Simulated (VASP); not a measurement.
# InTe (I4/mcm) in VASP: a series of runs, part 3 of 3

VASP 6.6.1. The steps go on from the part before.

## 5. Relaxation of cell and atoms, PBEsol

This run uses another cell than the first one, of 30.55 Å³/atom, 0.914 times its volume.

INCAR reads:

```
  PREC = Accurate
  ENCUT = 600
  EDIFF = 1E-7
  ISMEAR = 0
  SIGMA = 0.03
  LREAL = False
  LASPH = True
  NELM = 80
  ALGO = Normal
  ISIF = 3
  LWAVE = False
  LCHARG = False
  GGA = PS
  IBRION = 2
  NSW = 90
  EDIFFG = -0.005
  KPAR = 2
```

KPOINTS reads:

```
Automatic mesh
0
Gamma
  6 6 6
```

POSCAR reads:

```
InTe                                    
1.0
   -4.1583573319      4.1583573319      3.5329329036
    4.1583573319     -4.1583573319      3.5329329036
    4.1583573319      4.1583573319     -3.5329329036
  In              Te            
     4     4
Direct
     0.7500000000000000    0.7500000000000000    1.0000000000000000
     0.2500000000000000    0.2500000000000000    1.0000000000000000
     0.2500000000000000    0.7500000000000000    0.5000000000000000
     0.7500000000000000    0.2500000000000000    0.5000000000000000
     0.6883415010614291    0.1883415110614298    0.8766830121228658
     0.1883415110614298    0.3116584889385702    0.5000000000000000
     0.8116584989385710    0.6883415010614291    0.5000000000000000
     0.3116584889385702    0.8116584989385709    0.1233169878771342
```

Potentials or basis: VASP PAW PBE potentials, release 64 (In_d, Te).

The run is started by

```bash
$ cat potpaw_PBE.64/In_d/POTCAR potpaw_PBE.64/Te/POTCAR > POTCAR
$ mpirun -np 2 vasp_std > vasp.out
```

OUTCAR:

```text
PREC = Accurate
   ENCUT = 600
   EDIFF = 1E-7
   ISMEAR = 0
   LREAL = False
   LASPH = True
   NELM = 80
   ISIF = 3
   GGA = PS
   IBRION = 2
   NSW = 90
   EDIFFG = -0.005

 ion  position               nearest neighbor table
   1  0.750  0.750  0.000-   8 3.51   5 3.51   6 3.51   6 3.51   7 3.51   7 3.51   8 3.51   5 3.51
                             2 3.53   2 3.53
   2  0.250  0.250  0.000-   5 3.51   8 3.51   6 3.51   6 3.51   7 3.51   7 3.51   8 3.51   5 3.51
                             1 3.53   1 3.53
   3  0.250  0.750  0.500-   7 2.83   5 2.83   8 2.83   6 2.83   4 3.53   4 3.53
   4  0.750  0.250  0.500-   7 2.83   8 2.83   5 2.83   6 2.83   3 3.53   3 3.53
   5  0.688  0.188  0.877-   3 2.83   4 2.83   2 3.51   1 3.51   1 3.51   2 3.51
   6  0.188  0.312  0.500-   3 2.83   4 2.83   1 3.51   2 3.51   2 3.51   1 3.51
   7  0.812  0.688  0.500-   3 2.83   4 2.83   2 3.51   1 3.51   1 3.51   2 3.51
   8  0.312  0.812  0.123-   4 2.83   3 2.83   2 3.51   1 3.51   1 3.51   2 3.51

  LATTYP: Found a body centered tetragonal cell.
 ALAT       =     8.3167146638
 C/A-ratio  =     0.8495981999

  Lattice vectors:

 A1 = (  -4.1583573319,   4.1583573319,   3.5329329036)
 A2 = (   4.1583573319,  -4.1583573319,   3.5329329036)
 A3 = (   4.1583573319,   4.1583573319,  -3.5329329036)

[... 197 lines left out ...]
  -------------------------------------------------------------------------------------
  Total       -0.0727986     -0.0727986      0.0229626      0.0000000     -0.0000000      0.0000000
  in kB       -0.4773038     -0.4773038      0.1505542      0.0000000     -0.0000000      0.0000000
  external PRESSURE =      -0.2680178 kB  Pullay stress =       0.0000000 kB
[... 113 lines left out ...]
--------------------------------------- Ionic step        4  -------------------------------------------

 number of electron      76.0000007 magnetization

 Free energy of the ion-electron system (eV)
  ---------------------------------------------------
  ext. energy  EPLUGINS =         0.00000000
  ---------------------------------------------------
  free energy    TOTEN  =       -28.07213106 eV

  energy without entropy =      -28.07179507  energy(sigma->0) =      -28.07196306

 E-fermi :   6.4581     XC(G=0):  -9.6530

 val. band max:        6.4339226626   @ k =  -0.3333   0.5000   0.3333
 cond. band min:       6.5049620804   @ k =   0.5000   0.5000   0.5000
 fundamental gap:      0.0710394178
 Fermi energy:         6.4581168272

 k-point     1 :       0.0000    0.0000    0.0000
  band No.  band energies     occupation
      1      -8.7266      2.00000
      2      -8.7266      2.00000
      3      -8.6690      2.00000
      4      -8.6473      2.00000
      5      -8.5601      2.00000
      6      -8.5434      2.00000
[... 1141 lines left out ...]
     44       8.8591      0.00000
     45       9.2592      0.00000

 [... further k-points ...]

------------------------ aborting loop because EDIFF is reached ----------------------------------------

  FORCE on cell =-STRESS in cart. coord.  units (eV):
  Direction    XX          YY          ZZ          XY          YZ          ZX
  --------------------------------------------------------------------------------------
  -------------------------------------------------------------------------------------
  Total       -0.0064398     -0.0064398      0.0135832      0.0000000     -0.0000000      0.0000000
  in kB       -0.0422582     -0.0422582      0.0891332      0.0000000     -0.0000000      0.0000000
  external PRESSURE =       0.0015389 kB  Pullay stress =       0.0000000 kB
[... 23 lines left out ...]
  FREE ENERGIE OF THE ION-ELECTRON SYSTEM (eV)
  ---------------------------------------------------
  free  energy   TOTEN  =       -28.0721310562 eV

  energy  without entropy=      -28.0717950689  energy(sigma->0) =      -28.07196306

 reached required accuracy - stopping structural energy minimisation
```

Wall time 21 min (2 MPI ranks of Intel Xeon Platinum 8259CL at 2.50GHz (Skylake/Cascade Lake), shared host); peak memory 0.64 GiB.

Results:

| Quantity | Value |
| --- | --- |
| Free energy | -28.0721 eV |
| Relaxed volume | 30.52 Å³/atom |
| Relaxed cell | a = 6.858 Å, b = 6.858 Å, c = 6.858 Å, α = 105.41°, β = 105.41°, γ = 117.94° |
| Space group after relaxing (to 0.05 Å) | I4/mcm (No. 140) |
| Energy gained by relaxing | 0.0 meV/atom |
| Ionic steps | 4 |
| Pressure after relaxing | 0.0 GPa |
| Band gap on the k mesh | none (metal or under the smearing width) |

Forces on the atoms (eV/Å):
```
In   0.000  0.000  0.000
In   0.000  0.000  0.000
In   0.000  0.000  0.000
In   0.000  0.000  0.000
Te   0.002  0.002  0.000
Te  -0.002  0.002  0.000
Te   0.002 -0.002  0.000
Te  -0.002 -0.002  0.000
```

Final structure:
```yaml
crystal:
  lattice:
    - [-4.15526, 4.15526, 3.53523]
    - [4.15526, -4.15526, 3.53523]
    - [4.15526, 4.15526, -3.53523]
  atoms:
    - { symbol: In, position: [0.75000, 0.75000, 0.00000] }
    - { symbol: In, position: [0.25000, 0.25000, 0.00000] }
    - { symbol: In, position: [0.25000, 0.75000, 0.50000] }
    - { symbol: In, position: [0.75000, 0.25000, 0.50000] }
    - { symbol: Te, position: [0.68836, 0.18836, 0.87672] }
    - { symbol: Te, position: [0.18836, 0.31164, 0.50000] }
    - { symbol: Te, position: [0.81164, 0.68836, 0.50000] }
    - { symbol: Te, position: [0.31164, 0.81164, 0.12328] }
```

Caveat: the PAW data sets were made with another functional, which shifts forces and pressure a little.
